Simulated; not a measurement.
# How the vibrations of Rh change with volume

Level of theory: DFT PBEsol, scalar-relativistic, plane waves, PAW. Plane waves to 420 eV; Γ-centred k mesh 18×18×10; Fermi-Dirac smearing of 0.15 eV. No spin polarisation. Phonons by linear response, acoustic sum rule imposed.

The cell, relaxed at this level:
```cif
data_structure
_symmetry_space_group_name_H-M 'P6_3/mmc'
_symmetry_Int_Tables_number 194
_cell_length_a 2.6915
_cell_length_b 2.6915
_cell_length_c 4.3365
_cell_angle_alpha 90.000
_cell_angle_beta 90.000
_cell_angle_gamma 120.000
_cell_volume 27.21
loop_
_atom_site_label
_atom_site_type_symbol
_atom_site_symmetry_multiplicity
_atom_site_Wyckoff_symbol
_atom_site_fract_x
_atom_site_fract_y
_atom_site_fract_z
_atom_site_occupancy
Rh1 Rh 2 c 0.66667 0.33333 0.75000 1
```

In a metal, frequencies depend on the k mesh and the smearing, soft modes most.

Cells at 0.98 and 1.02 times the equilibrium volume were relaxed in shape and atoms as far as symmetry leaves them free; γ = −d ln ν / d ln V, modes matched by rank.

Task: Give the optical frequencies at Γ (cm⁻¹) at the three volumes and the mode Grüneisen parameters.

Result:
```csv
0.98 V,V,1.02 V,γ,degeneracy
158,152,147,1.72,2
263,249,236,2.69,1
```

Task: What pressures hold the two strained cells, and what bulk modulus follows?

Result: 6.10 GPa at 0.98 V and -5.39 GPa at 1.02 V, so B = −dP/d ln V ≈ 287 GPa.

This form isn't the element's structure at ambient conditions.

Cost: 6 runs of about 2 core-minutes in all, on AMD EPYC 9R45 (Zen 5) (shared hosts).